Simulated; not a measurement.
## A series in space group Pm-3m

All 4 crystals share space group Pm-3m (No. 221) and the same kinds of sites, 2 atoms in the primitive cell. They are database entries and needn't be the stable phases. The set is a selection: crystals with unstable modes on a coarse mesh or in a metal were left out. Cells are relaxed by PAW under the functional.

Quantity: harmonic phonons by finite displacements (negative means unstable), on a 2×2×2 q mesh. Level: PBEsol, all-electron LAPW, scalar-relativistic.

| crystal | cell (conventional) | k mesh | smearing (eV) |
| --- | --- | --- | --- |
| SrHg | a = 3.922 Å | 10×10×10 | 0.08 |
| LuHg | a = 3.589 Å | 12×12×12 | 0.08 |
| CaIn | a = 3.797 Å | 10×10×10 | 0.05 |
| InPd | a = 3.248 Å | 12×12×12 | 0.10 |

**Question.** Rank them by lowest at R, lowest first.
A. SrHg
B. CaIn
C. InPd
D. LuHg

**Answer.** A (47.3 cm⁻¹), D (61.8 cm⁻¹), B (71.4 cm⁻¹), C (95.0 cm⁻¹).

All values:

| crystal | highest mode (cm⁻¹) | lowest at X (cm⁻¹) | lowest at M (cm⁻¹) | lowest at R (cm⁻¹) | highest at Γ (cm⁻¹) |
| --- | --- | --- | --- | --- | --- |
| SrHg | 120 | 51.4 | 33.7 | 47.3 | 90.1 |
| LuHg | 119 | 59.5 | 34.1 | 61.8 | 87.1 |
| CaIn | 193 | 71.2 | 30.9 | 71.4 | 157 |
| InPd | 174 | 83.5 | 48.4 | 95.0 | 144 |

Keep in mind: responses of metals move with mesh and smearing; no spin-orbit coupling on heavy atoms (SrHg, LuHg).

Time and hardware: 4 of the runs behind this (PBEsol phonon) needed 10 to 68 min of wall time each, on one thread of various Arm Neoverse and Intel Xeon processors. Launch command: `dft run input.yaml --threads 1 --pin off --max-ram 3072MiB --backend cpu --events-out ev --progress --plain --runs-dir out`. The hosts were shared, so the times are rough. The program was a development build.
